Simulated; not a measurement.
Write the native input for the program that does the following.

- Task: single point
- Functional: PBEsol
- Potentials or basis: built-in PAW
- Cutoff: 420 eV (not typed: the program's choice for these potentials)
- k mesh: 10 × 10 × 10
- Occupations: fermi-dirac, width 0.05 eV
- Spin: no spin polarisation

The system is TaAl3.

```xyz
4
Lattice="-1.9206 1.9206 4.2701 1.9206 -1.9206 4.2701 1.9206 1.9206 -4.2701" Properties=species:S:1:pos:R:3 pbc="T T T"
Ta    0.0000    0.0000    4.2701
Al    1.9206    0.0000    2.1351
Al    0.0000    1.9206    2.1351
Al    0.0000    0.0000    0.0000
```

The input as run:

input.yaml

```yaml
crystal:
  lattice:
    - [-1.9206, 1.9206, 4.2701]
    - [1.9206, -1.9206, 4.2701]
    - [1.9206, 1.9206, -4.2701]
  atoms:
    - { symbol: Ta, position: [0.5, 0.5, 0.0] }
    - { symbol: Al, position: [0.25, 0.75, 0.5] }
    - { symbol: Al, position: [0.75, 0.25, 0.5] }
    - { symbol: Al, position: [0.0, 0.0, 0.0] }
hamiltonian:
  xc: pbesol
  pseudopotentials: { kind: paw }
kpoints:
  mp_grid: { grid: [10, 10, 10] }
scf:
  occupations: { method: fermi_dirac, width: 0.05 }
output:
  forces: true
  stress: true
  eigenvalues: true
```

Potentials or basis: built-in PAW.

Command:

```bash
$ dft run input.yaml --threads 2 --pin off --max-ram 5632MiB --backend cpu --events-out ev --progress --plain --runs-dir out
```

Results of the run:

* Pressure: -1.5 GPa
* Band gap on the k mesh: none (metal or under the smearing width)

Caveat: the PAW data sets come from PBE, with cores solved anew for the run's functional, which leaves a small shift of forces and pressure.

Run time: 2.7 s on 2 threads of AMD EPYC 7R13 Processor (Zen 3), on a shared host, peak memory 0.43 GiB.
